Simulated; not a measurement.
A (001) slab of Ge2Pt (Pnnm (No. 58)), 9 planes, outer planes Ge2Pt (top) and Ge2Pt (bottom), with 27 atoms (Ge18Pt9) in a surface cell of A = 36.539 Å², as cut from the bulk:

```
CELL_PARAMETERS angstrom
5.82482 0.00000 0.00000
0.00000 6.27297 0.00000
0.00000 0.00000 26.99239
ATOMIC_POSITIONS crystal
Ge 0.66929 0.87234 0.27786
Ge 0.33071 0.12766 0.27786
Pt 0.50000 0.50000 0.27786
Ge 0.83071 0.37234 0.33339
Ge 0.16929 0.62766 0.33339
Pt 0.00000 0.00000 0.33339
Ge 0.66929 0.87234 0.38893
Ge 0.33071 0.12766 0.38893
Pt 0.50000 0.50000 0.38893
Ge 0.83071 0.37234 0.44446
Ge 0.16929 0.62766 0.44446
Pt 0.00000 0.00000 0.44446
Ge 0.66929 0.87234 0.50000
Ge 0.33071 0.12766 0.50000
Pt 0.50000 0.50000 0.50000
Ge 0.83071 0.37234 0.55554
Ge 0.16929 0.62766 0.55554
Pt 0.00000 0.00000 0.55554
Ge 0.66929 0.87234 0.61107
Ge 0.33071 0.12766 0.61107
Pt 0.50000 0.50000 0.61107
Ge 0.83071 0.37234 0.66661
Ge 0.16929 0.62766 0.66661
Pt 0.00000 0.00000 0.66661
Ge 0.66929 0.87234 0.72214
Ge 0.33071 0.12766 0.72214
Pt 0.50000 0.50000 0.72214
```

Level of theory: DFT PBE, scalar-relativistic, plane waves, PAW. Settings: cutoff 420 eV, Γ-centred mesh 6×6×1 on the computed 27-atom cell, Gaussian smearing of 0.10 eV; no spin polarisation.

Against the same 27 atoms in the bulk, the slab as cut lies 4.749 eV higher and the relaxed slab 4.360 eV higher.

Q: Work out the surface energy before and after relaxation.

A: The slab has two faces, so γ = (E_slab − N·E_bulk)/(2A), the mean of both. As cut: 4.749/(2 × 36.539) = 0.0650 eV/Å², and 1 eV/Å² = 16.02 J/m², so γ = 1.04 J/m². Relaxed: 4.360/(2 × 36.539) = 0.0597 eV/Å² = 0.96 J/m². Relaxation recovers 8 % of the cost of cutting.

Q: What is the ideal work of this cut, per area?

A: Griffith's ideal work is 2γ: 2.08 J/m² if the new faces stay rigid, 1.91 J/m² if they relax. One thickness was run, 9 planes, so γ can still shift with it.

Wall time of the runs, where recorded: PBE cell relaxation (6 atoms), 78 s on one thread of AMD EPYC 9R45 (Zen 5); PBE single point (2 runs, 6 to 27 atoms), 7.9 s to 4.3 min each on 4 threads of Arm Neoverse V1; PBE relaxation (27 atoms), 23 min on 4 threads of Arm Neoverse V1. Launch command of the longest: `dft run input.yaml --threads 4 --pin off --max-ram 10240MiB --backend cpu --events-out ev --progress --plain --runs-dir out`. This isn't a like-for-like benchmark. The hosts were shared, so the times are rough. The program was a development build.
